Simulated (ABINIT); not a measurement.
**GaBi in ABINIT: convergence with nband**

Input of the first run (nband 10); the others differ in this setting and in those tied to it:

The input run.abi:

```
pp_dirpath "./"
pseudos "Bi.GGA_PBE-JTH_sp.xml, Ga.GGA_PBE-JTH.xml"

acell 4.5009669468 4.5009669468 4.5009669468 Angstrom
rprim
     0.0000000000     0.7071067812     0.7071067812
     0.7071067812     0.0000000000     0.7071067812
     0.7071067812     0.7071067812     0.0000000000
ntypat 2
znucl 83 31
natom 2
typat 1 2
xred
     0.0000000000     0.0000000000     0.0000000000
     0.7500000000     0.7500000000     0.7500000000

ecut 17.0
pawecutdg 34.0
pawxcdev 0

kptopt 1
ngkpt 7 7 7
nshiftk 1
shiftk 0.0 0.0 0.0

ixc 11

nband 10
occopt 4
tsmear 0.00367493

nstep 100
tolvrs 1.0e-9

iomode 3
prtwf 0
prtden 0
prteig 0
prtebands 0
```

Potentials or basis: JTH PAW PBE v2.0 sp.

The run is started by

```console
$ abinit run.abi > log 2>&1
```

The cell comes from a database or a generator and needn't be the stable form of this composition.

Hardware: 1 thread of Arm Neoverse V2 (shared host).

```csv
nband,energy less the tightest run (meV/atom),SCF cycles,CPU time (s),peak memory (GiB)
10,0.00,10,9.3,0.11
11,0.00,11,11,0.11
12,0.00,11,11,0.11
13,0.00,11,12,0.11
14,0.00,11,13,0.11
17,0.00,11,15,0.11
23,0.00,11,20,0.11
```

Against the tightest run, the energy stays within 1 meV/atom from 10 on. The tightest run that finished is the yardstick and may itself not be fully converged.
